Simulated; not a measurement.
Phonon dispersion of WN2

The calculation used an electronic-structure code, DFT PBE, scalar-relativistic, plane waves, PAW. Settings: 420 eV plane-wave cutoff, Γ-centred 12×12×8 mesh, fixed occupations. No spin polarisation. Phonons by linear response, acoustic sum rule imposed.

Equilibrium structure at this level:
```
CELL_PARAMETERS angstrom
2.92532 0.00000 0.00000
-1.46266 2.53340 0.00000
0.00000 0.00000 3.91261
ATOMIC_POSITIONS crystal
W 0.66667 0.33333 0.50000
N 0.00000 0.00000 0.81825
N 0.00000 0.00000 0.18175
```

It was relaxed at this level from a Materials Project cell. Spin–orbit coupling is left out, which matters for heavy elements. The q mesh is coarse, so values between its points are rough.

Force constants from linear response on a 3×3×2 q mesh.

(1) Is the structure dynamically stable on this mesh?

(2) Give the frequencies (cm⁻¹; i marks imaginary ones) at the irreducible q points, in fractions of the reciprocal vectors, the Γ row without the LO field.

Results:

(1) Yes, on this mesh: no mode is imaginary.

(2)
```tsv
q	star	frequencies
0.000 0.000 0.000	1	0 0 0 546 546 624 624 728 1044
0.000 0.000 -0.500	1	119 119 262 494 494 641 641 701 1022
0.000 0.333 0.000	6	154 180 242 517 564 612 652 694 1006
0.000 0.333 -0.500	6	182 227 229 525 529 638 664 710 954
0.333 0.333 0.000	2	232 234 252 504 554 584 669 688 989
0.333 0.333 -0.500	2	198 218 251 529 561 654 663 701 920
```

A run of the PBE phonon calculation behind this took 16 min of wall time on one thread of Intel Xeon at 2.5 GHz (Skylake/Cascade Lake), with a peak memory of 0.99 GiB. Launch command: `dft run input.yaml --threads 1 --pin off --max-ram 2560MiB --backend cpu --events-out ev --progress --plain --runs-dir out`. The host was shared, and the program was a development build.
